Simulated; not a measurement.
A log of run times: single point runs on Xeon 6975P-C cores

All times were clocked for whole runs of the program, start-up included, one run at a time with no other job on the machine: an Intel Xeon 6975P-C node (Granite Rapids, 96 cores, 192 hardware threads, 360 GiB). Times and memory are rounded to two significant figures, and ratios are formed from the unrounded values. A row is a single run, so small differences between rows aren't established. Precision is the program's default, which can work at lower precision in parts of a run.

| system | level | atoms | k mesh | symmetry operations used (translations within a supercell counted) | k points | plane waves at Γ | dense FFT grid | bands at the start | spin | occupations | typed settings | flags | threads | cutoff (eV) | first density | SCF iterations | wall time | SCF clock | outside it | CPU time | host memory (GiB) | remarks |
| --- | --- | --- | --- | --- | --- | --- | --- | --- | --- | --- | --- | --- | --- | --- | --- | --- | --- | --- | --- | --- | --- | --- |
| SnF3 (Fm-3m), displaced | PBE0 | 8 | 4×4×4 | 1 | 36 | 3215 | 45×45×45 | 43 | none | fixed |  | --threads 96 --backend cpu | 96 | 420 | trained network | 12 | 5.9 s | 5.0 s | 0.90 s | 6.6 min | 6.3 | band table 0.49 s; exchange on 25×25×25 points |
| MoS2 (P6_3/mmc), displaced | HSE06 | 6 | 6×6×2 | 1 | 40 | 2325 | 24×24×90 | 34 | none | fixed | forces; n_extra_bands: 8 | --threads 32 --backend cpu | 32 | 420 | trained network | 21 | 6.2 s | 5.4 s | 0.82 s | 2.5 min | 4.2 | band table 0.44 s; exchange on 15×15×60 points; workers unbound |
| CsAu (Pm-3m), displaced | HSE06 | 2 | 2×2×2 | 1 | 8 | 1551 | 30×30×30 | 18 | none | gaussian 0.02 eV | eigenvalues | --threads 1 --backend cpu | 1 | 420 | trained network | 13 | 6.6 s | 4.5 s | 2.1 s | 6.5 s | 0.76 | band table 1.3 s; exchange on 20×20×20 points |
| CaCl2 (Pnnm) | PBE0 | 6 | 4×3×5 | 8 | 18 | 3329 | 45×45×30 | 30 | none | fixed | forces | --threads 8 --backend cpu | 8 | 420 | trained network | 13 | 8.1 s | 7.6 s | 0.52 s | 54 s | 3.6 | band table 1.6 s; exchange on 30×30×20 points; workers unbound |
| Ba4As2O (I4/mmm), displaced | PBE-D3(BJ) | 7 | 3×3×4 | 1 | 19 | 9925 | 45×45×90 | 45 | none | fermi dirac 0.1 eV | ecutwfc: 700 | --threads 1 --backend cpu | 1 | 700 | trained network | 7 | 14 s | 13 s | 0.43 s | 14 s | 0.81 | closing search 2.1 s |

The SCF clock is the program's own. It runs from the start of the first SCF loop to the final result and holds forces, stress, later SCFs and response steps. Outside it lie start-up, exit and the set-up ahead of the first loop, which depends on the cell and the method.

SCF iterations are those that the program logged, summed over all steps and exchange cycles of a run; an SCF made in search of a lower state can go uncounted. A hybrid's count includes the PBE SCF that it starts from.

«exchange on a×b×c points»: exact exchange forms its pair densities on this grid and not on the dense one, without the augmentation charges, which are treated apart. «closing search a s»: at the SCF's close the program searches for levels that the SCF missed, which took a s of the SCF clock (told where that is 15 % of it or more). «band table a s»: behind the SCF the program solved its bands further for a band table, asked for or not, which took a s of the SCF clock (told where that is 5 % of it or more). «workers unbound»: the program didn't bind its workers to cores in this run.

Rows not marked all-electron or norm-conserving read the program's default PAW files, made with PBE.

The rows are different systems and settings, so they are no series in one variable.

Displaced: atoms moved at random by about 0.04 Å along each cell vector.

Question: How long does this run take? system: BaCuSF (P4/nmm), displaced; level: PBEsol with spin-orbit coupling; atoms: 8; k mesh: 8×8×4; symmetry operations used (translations within a supercell counted): 1; k points: 132; plane waves at Γ: 3039; dense FFT grid: 30×30×64; bands at the start: 102; spin: spin-orbit; occupations: fixed; typed settings: forces; flags: --threads 4 --backend cpu; threads: 4; cutoff (eV): 420; first density: atoms.

Answer: 110 s, in 15 SCF iterations, with 7.4 min of CPU time and 3.5 GiB of host memory. Remarks: workers unbound.
